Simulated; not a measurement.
TiRh under strain

These are results of an electronic-structure code, DFT r2SCAN, scalar-relativistic, plane waves, PAW, not measurements. (500 eV cutoff, 18×18×16 k-mesh, Gaussian smearing of 0.10 eV, no spin polarisation)

Reference structure (relaxed):

```xyz
2
Lattice="2.9490 0.0000 0.0000 0.0000 2.9490 0.0000 0.0000 0.0000 3.3842" Properties=species:S:1:pos:R:3 pbc="T T T"
Ti    1.4745    1.4745    1.6921
Rh    0.0000    0.0000    0.0000
```

Deformation: shear that moves c along a by the strain times its height over the a-b plane, the cell held and the atoms relaxed, all within the symmetry that the strain leaves. Energies are extrapolated to zero smearing. On this cell's mesh the reference holds a stress of up to 0.46 GPa.

| strain (%) | ΔE (meV/atom) | a (Å) | b (Å) | c (Å) |
| --- | --- | --- | --- | --- |
| +0.0 | 0.0 | 2.949 | 2.949 | 3.384 |
| +1.0 | 0.2 | 2.949 | 2.949 | 3.384 |
| +2.0 | 1.0 | 2.949 | 2.949 | 3.385 |
| +3.0 | 2.2 | 2.949 | 2.949 | 3.386 |
| +4.0 | 3.8 | 2.949 | 2.949 | 3.387 |
| +6.0 | 8.7 | 2.949 | 2.949 | 3.390 |

(1) What stiffness (1/V) d²E/dε² at zero strain does a cubic fit over all points give?

Results:

(1) A cubic fit gives (1/V) d²E/dε² = 50 GPa at zero strain (the shear constant for this plane and direction).

Cost: 6 of the runs behind this (r2SCAN single point; inputs of 2 atoms) took 33 to 99 s of wall time each (median 97 s), on one thread of Arm Neoverse V2. Launch command: `dft run input.yaml --threads 1 --pin off --max-ram 2560MiB --backend cpu --events-out ev --progress --plain --runs-dir out`. The hosts were shared, and the program was a development build.
